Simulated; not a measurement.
**Point defect: O vacancy in WO3**

The calculation used an electronic-structure code, DFT PBE, scalar-relativistic, plane waves, PAW. Run with 420 eV cutoff, 4×4×4 k-mesh, Gaussian smearing of 0.01 eV, no spin polarisation.

Host crystal, relaxed:

```xyz
4
Lattice="3.8261 0.0000 0.0000 0.0000 3.8261 0.0000 0.0000 0.0000 3.8261" Properties=species:S:1:pos:R:3 pbc="T T T"
W     0.0000    0.0000    0.0000
O     0.0000    0.0000    1.9131
O     0.0000    1.9131    0.0000
O     1.9131    0.0000    0.0000
```

Supercell of 32 atoms, rows in host cell vectors: 0 2 0; -2 1 0; 0 1 2. Atoms relax at the host's cell, keeping the symmetry that the supercell leaves at the site. The cell is small, so energies carry finite-size errors of tenths of an eV. The host's Kohn–Sham gap is 0.63 eV. Atoms are taken from and returned to the elements' standard states.

Spin-orbit coupling is left out, which matters for the bands and energies of heavy elements.

Defect: O vacancy set at (0.000, 0.000, 0.500) of the host cell. Before relaxation its nearest neighbours are 2 W at 1.91 Å.

```json
{"charge": "0", "E_f at the valence band top (eV)": "2.63", "moment (μB)": "0.00", "largest move (Å)": "0.19", "atoms near the site": "2 W at 2.11 Å, 4 O at 2.59 Å, 4 O at 2.65 Å"}
```

Cost: 4 of the runs behind this took 3.5 s to 6.1 min of wall time each, on 1 to 4 threads of Arm Neoverse N1 or Intel Xeon at 2.5 GHz (Skylake/Cascade Lake), where recorded. Of these: PBE single point (32 atoms), 24 s on 4 threads; PBE relaxation (31 atoms), 6.1 min on 4 threads. This isn't a like-for-like benchmark. Some machines were shared, so the times are rough. The program was a development build.
